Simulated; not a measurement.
Input and command of a calculation (plane waves; scalar-relativistic PAW potentials unless the input names others):

```yaml
crystal:
  lattice:
    - [0.0, 3.5148050044, 2.1688319106]
    - [1.2538424675, 0.0, 2.1688319106]
    - [1.2538424675, 3.5148050044, 0.0]
  atoms:
    - { symbol: B, position: [0.0001068737, 0.0001068737, 0.9998931263] }
    - { symbol: "N", position: [0.6665931163, 0.6665931163, 0.3334068837] }
basis:
  ecutwfc: 420
kpoints:
  mp_grid: { grid: [12, 12, 12] }
hamiltonian:
  xc: pbe
  dispersion: d3bj
scf:
  occupations: { method: fermi_dirac, width: 0.3 }
  n_extra_bands: 0
  max_iter: 75
output:
  forces: true
  eigenvalues: true
  stress: true
```

```bash
dft run input.yaml --threads 1 --pin off --max-ram 2560MiB --backend cpu --events-out ev --progress --plain --runs-dir out
```

What will the program do with this input?

The program refuses it, because of too few bands (scf.n_extra_bands: not typed → 0). Also changed, but not at fault: scf.occupations: {"method": "gaussian", "width": 0.05} → {"method": "fermi_dirac", "width": 0.3}. With the sound run's settings it is accepted.

Abridged log:
```
Error: inconsistent input (scf.n_extra_bands, scf.occupations.method): n_bands = 4 leaves no empty band above the 4 bands per channel that the deck's 8 electrons occupy, and the occupations search for the Fermi level (a smearing at a finite width, or tetrahedra): a level found among occupied bands alone can fill a metal as an insulator; raise scf.n_extra_bands until at least 5 bands are solved (omitted, it auto-derives to 8) (see scf.n_extra_bands in the input reference)
```